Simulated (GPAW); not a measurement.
Crystal: TaRu.

```
Ta Ru
1.0
     3.05300    0.00000    0.00000
     0.00000    3.05300    0.00000
     0.00000    0.00000    3.38900
Ta Ru
1 1
Direct
  0.50000 0.50000 0.50000
  0.00000 0.00000 0.00000
```

Base run:

```yaml
Program: GPAW 26.7.0
Functional: r2SCAN
Potentials_or_basis: GPAW PAW data sets (gpaw-data 1.2.1)
Cutoff: 600 eV
Basis: pw
k_mesh: 9 × 9 × 8
Occupations: fermi-dirac, width 0.05 eV
Spin: no spin polarisation
```

Its results: band gap on the k mesh none (metal or under the smearing width); pressure 0.4 GPa.

**Question.** The run is repeated on the same cell with these changes: functional from r2SCAN to SCAN. What comes out?

**Answer.** Band gap on the k mesh none (metal or under the smearing width); pressure -4.8 GPa.

Caveats: the PAW data sets were made with another functional, which shifts forces and pressure a little.

Not every run made on this cell is shown here.

Wall-clock times with 2 atoms in the input: r2SCAN single point, 61 s; SCAN single point, 69 s. They ran on one thread of Intel Xeon 6975P-C (Granite Rapids). Each time covers all that its run computed. The hosts were shared with other jobs.
